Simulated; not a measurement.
Input of a run:

Contents of input.yaml:

```yaml
crystal:
  lattice:
    - [4.6332671542, 0.0, 0.0]
    - [-2.3166335771, 4.012527058, 0.0]
    - [0.0, 0.0, 7.60243218]
  atoms:
    - { symbol: Te, position: [0.6666666667, 0.3333333333, 0.87463544] }
    - { symbol: Te, position: [0.3333333333, 0.6666666667, 0.37463544] }
    - { symbol: Cd, position: [0.6666666667, 0.3333333333, 0.50036456] }
    - { symbol: Cd, position: [0.3333333333, 0.6666666667, 0.00036456] }
kpoints:
  mp_grid: { grid: [7, 7, 4] }
scf:
  occupations: { method: fermi_dirac, width: 0.05 }
hamiltonian:
  xc: pbesol
  pseudopotentials: { kind: all_electron, lapw: { basis_error: 0.002 } }
output:
  forces: true
  stress: true
relax:
  f_tol: 0.01
  max_steps: 60
  cell: { p_target: 5 }
```

Potentials or basis: all-electron LAPW, scalar-relativistic.

Run with:

```sh
$ dft run input.yaml --threads 2 --pin off --max-ram 8192MiB --backend cpu --events-out ev --progress --plain --runs-dir out
```

(1) Predict the relaxed cell.

(2) Estimate the space group after relaxing (to 0.05 Å).

## Answers

(1) a = 4.432 Å, b = 4.432 Å, c = 7.301 Å, α = 90.00°, β = 90.00°, γ = 120.00°.

(2) P6_3mc (No. 186).

The PBEsol cell relaxation behind this (4 atoms in its input) took 99 s of wall time on 2 threads of Arm Neoverse V2, with a peak memory of 0.5 GiB. The host was shared, so the time is rough. The program was a development build.
